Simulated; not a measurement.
# TlCrS2: magnetic orders on one cell

Which pattern of moments lies lowest in TlCrS2 with PBE+U? It is held at the cell as deposited in COD.

Method: DFT, PBE+U, plane waves, PAW.

### 1 The system as given

Symmetry: R3m, No. 160, trigonal system. Conventional cell: a = 3.538 Å, b = 3.538 Å, c = 21.920 Å, α = 90.00°, β = 90.00°, γ = 120.00°. Cr (site symmetry 3m) is surrounded by 6 S at 2.39 Å. Tl (site symmetry 3m) is surrounded by 6 S at 3.16 Å and 6 Tl at 3.54 Å. Around S (site symmetry 3m) lie 3 Cr at 2.39 Å and 3 Tl at 3.16 Å.

As a file:

```cif
data_structure
_symmetry_space_group_name_H-M 'R3m:H'
_symmetry_Int_Tables_number 160
_cell_length_a 3.5380
_cell_length_b 3.5380
_cell_length_c 21.9200
_cell_angle_alpha 90.000
_cell_angle_beta 90.000
_cell_angle_gamma 120.000
_cell_volume 237.62
loop_
_atom_site_label
_atom_site_type_symbol
_atom_site_symmetry_multiplicity
_atom_site_Wyckoff_symbol
_atom_site_fract_x
_atom_site_fract_y
_atom_site_fract_z
_atom_site_occupancy
Cr1 Cr 3 a 0.00000 0.00000 0.00000 1
Tl1 Tl 3 a 0.66667 0.33333 0.16663 1
S1 S 3 a 0.33333 0.66667 0.27667 1
S2 S 3 a 0.33333 0.66667 0.05667 1
```

### 2 Start: parallel

The input, input.yaml:

```yaml
crystal:
  lattice:
    - [3.538, 2.04266525, 14.61333333]
    - [-1.769, 1.02133263, 7.30666667]
    - [0.0, -2.04266525, 7.30666667]
  atoms:
    - { symbol: Cr, position: [0.0, 0.0, 0.0], spin: 3.0 }
    - { symbol: Tl, position: [0.08335, 0.1667, 0.1667] }
    - { symbol: S, position: [0.195, 0.39, 0.39] }
    - { symbol: S, position: [0.305, 0.61, 0.61] }
    - { symbol: Cr, position: [0.5, 0.0, 0.0], spin: 3.0 }
    - { symbol: Tl, position: [0.58335, 0.1667, 0.1667] }
    - { symbol: S, position: [0.695, 0.39, 0.39] }
    - { symbol: S, position: [0.805, 0.61, 0.61] }
  symmetry: { tolerance: 0.0003 }
hamiltonian:
  xc: pbe
  pseudopotentials: { kind: paw }
  hubbard: { sites: [{ species: Cr, l: d, u_eff: 3.5 }] }
basis:
  ecutwfc: 420
magnetization:
  spin_polarized: true
scf:
  occupations: { method: fermi_dirac, width: 0.05 }
kpoints:
  mp_grid: { grid: [4, 7, 7], shift: [0, 0, 0] }
output:
  forces: true
  stress: true
  eigenvalues: true
  write_density: true
  write_potential: true
  elf: true
  volumetric_format: npy
```

The run is started by

```bash
dft run input.yaml --threads 2 --pin off --max-ram 5120MiB --backend cpu --events-out ev --progress --plain --runs-dir out
```

What it wrote, cut to the lines that bear on the results:

```text
Warning: RAYON_NUM_THREADS=2 ignored (pool sized by the plan → 2); use --threads N
[...]
Cr: projections on atomic orbitals take those of the free atom [Ne] 3s2 3p6 3d5 4s1, of charge +0.00 (hamiltonian.pseudopotentials.projection_atoms); the dataset's partial waves leave at most 7.0e-7 of an orbital's norm unspanned inside its sphere
Tl: projections on atomic orbitals take those of the free atom [Xe 4f14] 5d10 6s2 6p1, of charge +0.00 (hamiltonian.pseudopotentials.projection_atoms); the dataset's partial waves leave at most 3.0e-5 of an orbital's norm unspanned inside its sphere
S: projections on atomic orbitals take those of the free atom [Ne] 3s2 3p4, of charge +0.00 (hamiltonian.pseudopotentials.projection_atoms); the dataset's partial waves leave at most 1.6e-7 of an orbital's norm unspanned inside its sphere
[...]
Pseudopotentials: kind: paw
Pseudopotential: Cr, paw, valence charge 14, recommended cutoff 420 eV (normal), Cr.paw
Pseudopotential: Tl, paw, valence charge 13, recommended cutoff 420 eV (normal), Tl.paw
Pseudopotential: S, paw, valence charge 6, recommended cutoff 420 eV (normal), S.paw
Functional definition: PBE
[...]
Crystal: 8 atoms, lattice volume = 158.415 Å³
Basis set: ecut = 420 eV, 3093 PW (Γ), FFT grids on a1−2a2, a2, −a2+a3, exchange–correlation on 96×108×48 points (8 copies of the dense FFT grid, shifted against one another)
[...]
spin-set hold released at iteration 4 (site moments contracting): the magnetisation degrees of freedom join the quasi-Newton model from the next iteration; the mixer history was flushed
[...]
SCF iter  13: F=-33252.423097 eV  HF=-33252.423097 eV  |F-HF|=9.70e-9  |Δ(HF+E_count)|=   1.71e-8  Δρ=1.22e-6 (↑9.06e-7 ↓1.22e-6)  dr2=1.49e-8  dr2_m=7.17e-11  M=6.005 μB ∫|m|=7.396 μB  ethr=1.28e-10  ⟨swp⟩=13.5  Hψ=37650  notcnv=0
[...]
SCF converged after 13 iterations
Magnetization: 6.0052 μB (42.0026 up, 35.9974 down)
Absolute magnetization: 7.3951 μB (∫|ρ↑−ρ↓|, with the PAW one-centre terms)
Spin contamination: 0.3183 ħ² per cell (⟨S²⟩ above its minimum at these occupations)
[...]
Free energy (F): -33252.423097 eV
[...]
E sigma→0 (E₀):  -33252.420272 eV
Entropy (-TS):   -0.005651 eV (-0.706 meV/atom)
Fermi energy:    9.933110 eV
[...]
--- Forces (eV/Å), atoms counted from 1 ---
  atom   1  Cr    -0.00016092    -0.00009291    -0.09417193
  atom   2  Tl    -0.00233189    -0.00134632     0.01417620
  atom   3  S      0.00035764     0.00020649     0.72582017
  atom   4  S      0.00213499     0.00123264    -0.64582708
  atom   5  Cr    -0.00016092    -0.00009291    -0.09417193
  atom   6  Tl    -0.00233189    -0.00134632     0.01417620
  atom   7  S      0.00035764     0.00020649     0.72582017
  atom   8  S      0.00213499     0.00123264    -0.64582708
[...]
--- Stress (GPa, compression-positive) ---
        7.450619       0.004287       0.001678
        0.004287       7.445669       0.000969
        0.001678       0.000969       5.767618
  P = ⅓ Tr σ = 6.8880 GPa (68.880 kbar)
--- Band table (eV; the first three rows and the last of 120) ---
[...]
Occupation matrices written to <dir>
```

Wall time 47 s (2 threads of Intel Xeon 6975P-C (Granite Rapids), shared host); peak memory 1.1 GiB.

### 3 Start: signs +−

input.yaml, as its differences from that of step 2:

```diff
@@ -10,3 +10,3 @@
     - { symbol: S, position: [0.305, 0.61, 0.61] }
-    - { symbol: Cr, position: [0.5, 0.0, 0.0], spin: 3.0 }
+    - { symbol: Cr, position: [0.5, 0.0, 0.0], spin: -3.0 }
     - { symbol: Tl, position: [0.58335, 0.1667, 0.1667] }
```

The run is started by

```bash
dft run input.yaml --threads 2 --pin off --max-ram 5120MiB --backend cpu --events-out ev --progress --plain --runs-dir out
```

What it wrote, cut to the lines that bear on the results:

```text
Warning: RAYON_NUM_THREADS=2 ignored (pool sized by the plan → 2); use --threads N
[...]
Cr: projections on atomic orbitals take those of the free atom [Ne] 3s2 3p6 3d5 4s1, of charge +0.00 (hamiltonian.pseudopotentials.projection_atoms); the dataset's partial waves leave at most 7.0e-7 of an orbital's norm unspanned inside its sphere
Tl: projections on atomic orbitals take those of the free atom [Xe 4f14] 5d10 6s2 6p1, of charge +0.00 (hamiltonian.pseudopotentials.projection_atoms); the dataset's partial waves leave at most 3.0e-5 of an orbital's norm unspanned inside its sphere
S: projections on atomic orbitals take those of the free atom [Ne] 3s2 3p4, of charge +0.00 (hamiltonian.pseudopotentials.projection_atoms); the dataset's partial waves leave at most 1.6e-7 of an orbital's norm unspanned inside its sphere
[...]
[... 3 set-up lines as earlier in the session ...]
[...]
WARN: an SCF from ferromagnetic starting moments (-3.06, 0.00, 0.00, 0.00, -3.06, 0.00, 0.00, 0.00 Bohr magnetons, atom by atom) was not made, by what the run has read of turns of its moments that order reads lower: the deck asks for what bars it, or types moments that do [...]
SCF converged after 13 iterations
Magnetization: 0.0000 μB (39.0000 up, 39.0000 down)
Absolute magnetization: 7.0545 μB (∫|ρ↑−ρ↓|, with the PAW one-centre terms)
Spin contamination: 3.2247 ħ² per cell (⟨S²⟩ above its minimum at these occupations)
[...]
Free energy (F): -33252.311862 eV
[...]
E sigma→0 (E₀):  -33252.310154 eV
Entropy (-TS):   -0.003415 eV (-0.427 meV/atom)
Fermi energy:    9.987506 eV
[...]
--- Forces (eV/Å), atoms counted from 1 ---
  atom   1  Cr    -0.01241270    -0.00716648    -0.06553213
  atom   2  Tl     0.00031521     0.00018199     0.01841776
  atom   3  S     -0.03558632    -0.02054577     0.79428940
  atom   4  S      0.04768384     0.02753028    -0.74717540
  atom   5  Cr    -0.01241270    -0.00716648    -0.06553213
  atom   6  Tl     0.00031521     0.00018199     0.01841776
  atom   7  S     -0.03558632    -0.02054577     0.79428940
  atom   8  S      0.04768384     0.02753028    -0.74717540
[...]
--- Stress (GPa, compression-positive) ---
        6.879337      -0.219787      -0.203735
       -0.219787       7.133125      -0.117627
       -0.203733      -0.117626       6.457979
  P = ⅓ Tr σ = 6.8235 GPa (68.235 kbar)
--- Band table (eV; the first three rows and the last of 120) ---
[...]
Occupation matrices written to <dir>
```

Run time: 28 s. Hardware: 2 threads of Intel Xeon 6975P-C (Granite Rapids), shared host; peak memory 1.1 GiB.

### 4 Start: no spin

input.yaml, as its differences from that of step 3:

```diff
@@ -6,3 +6,3 @@
   atoms:
-    - { symbol: Cr, position: [0.0, 0.0, 0.0], spin: 3.0 }
+    - { symbol: Cr, position: [0.0, 0.0, 0.0] }
     - { symbol: Tl, position: [0.08335, 0.1667, 0.1667] }
@@ -10,3 +10,3 @@
     - { symbol: S, position: [0.305, 0.61, 0.61] }
-    - { symbol: Cr, position: [0.5, 0.0, 0.0], spin: -3.0 }
+    - { symbol: Cr, position: [0.5, 0.0, 0.0] }
     - { symbol: Tl, position: [0.58335, 0.1667, 0.1667] }
@@ -22,3 +22,3 @@
 magnetization:
-  spin_polarized: true
+  spin_polarized: false
 scf:
```

The run is started by

```bash
dft run input.yaml --threads 2 --pin off --max-ram 5120MiB --backend cpu --events-out ev --progress --plain --runs-dir out
```

What it wrote, cut to the lines that bear on the results:

```text
Warning: RAYON_NUM_THREADS=2 ignored (pool sized by the plan → 2); use --threads N
[...]
Cr: projections on atomic orbitals take those of the free atom [Ne] 3s2 3p6 3d5 4s1, of charge +0.00 (hamiltonian.pseudopotentials.projection_atoms); the dataset's partial waves leave at most 7.0e-7 of an orbital's norm unspanned inside its sphere
Tl: projections on atomic orbitals take those of the free atom [Xe 4f14] 5d10 6s2 6p1, of charge +0.00 (hamiltonian.pseudopotentials.projection_atoms); the dataset's partial waves leave at most 3.0e-5 of an orbital's norm unspanned inside its sphere
S: projections on atomic orbitals take those of the free atom [Ne] 3s2 3p4, of charge +0.00 (hamiltonian.pseudopotentials.projection_atoms); the dataset's partial waves leave at most 1.6e-7 of an orbital's norm unspanned inside its sphere
[...]
[... 1 set-up line as earlier in the session ...]
[...]
SCF converged after 16 iterations
Free energy (F): -33246.826059 eV
[...]
E sigma→0 (E₀):  -33246.807982 eV
Entropy (-TS):   -0.036155 eV (-4.519 meV/atom)
Fermi energy:    9.647990 eV
[...]
--- Forces (eV/Å), atoms counted from 1 ---
  atom   1  Cr    -0.01205725    -0.00696126    -0.07260750
  atom   2  Tl    -0.00120071    -0.00069323    -0.02426704
  atom   3  S     -0.12918471    -0.07458483     0.31875347
  atom   4  S      0.14244441     0.08224032    -0.22187517
  atom   5  Cr    -0.01205725    -0.00696126    -0.07260750
  atom   6  Tl    -0.00120071    -0.00069323    -0.02426704
  atom   7  S     -0.12918471    -0.07458483     0.31875347
  atom   8  S      0.14244441     0.08224032    -0.22187517
[...]
--- Stress (GPa, compression-positive) ---
        1.778176      -0.161412      -0.861621
       -0.161412       1.964559      -0.497457
       -0.861651      -0.497474       2.751747
  P = ⅓ Tr σ = 2.1648 GPa (21.648 kbar)
--- Band table (eV; the first three rows and the last of 60) ---
[...]
Occupation matrices written to <dir>
```

Run time: 1.8 min. Hardware: 2 threads of Intel Xeon 6975P-C (Granite Rapids), shared host; peak memory 1 GiB.

### 5 The orders side by side

Signs and moments follow the atoms Cr1, Cr5; moments are those inside the atoms' spheres.

| start | moments at the end (μB) | net moment (μB/cell) | above the lowest (meV/atom) | gap on the mesh (eV) | pressure (GPa) |
| --- | --- | --- | --- | --- | --- |
| parallel | +2.91, +2.91 | 6.01 | 0.0 | 0.00 | 6.9 |
| signs +− | +2.83, -2.83 | 0.00 | 13.8 | 0.15 | 6.8 |
| no spin | none | 0.00 | 701.5 | 0.00 | 2.2 |

**Reading.** The lowest end, reached from «parallel», has moments +2.91, +2.91 μB; the next state with moments, from «signs +−», lies 13.8 meV/atom higher. Letting moments form gains 702 meV/atom against the run without spin. A gap opens in «signs +−» alone. The lowest state stands under 6.9 GPa at this fixed cell, so relaxing could change the energy differences. Forces reach 0.7 eV/Å, as the atoms aren't relaxed. Only collinear patterns that fit this cell were tried.
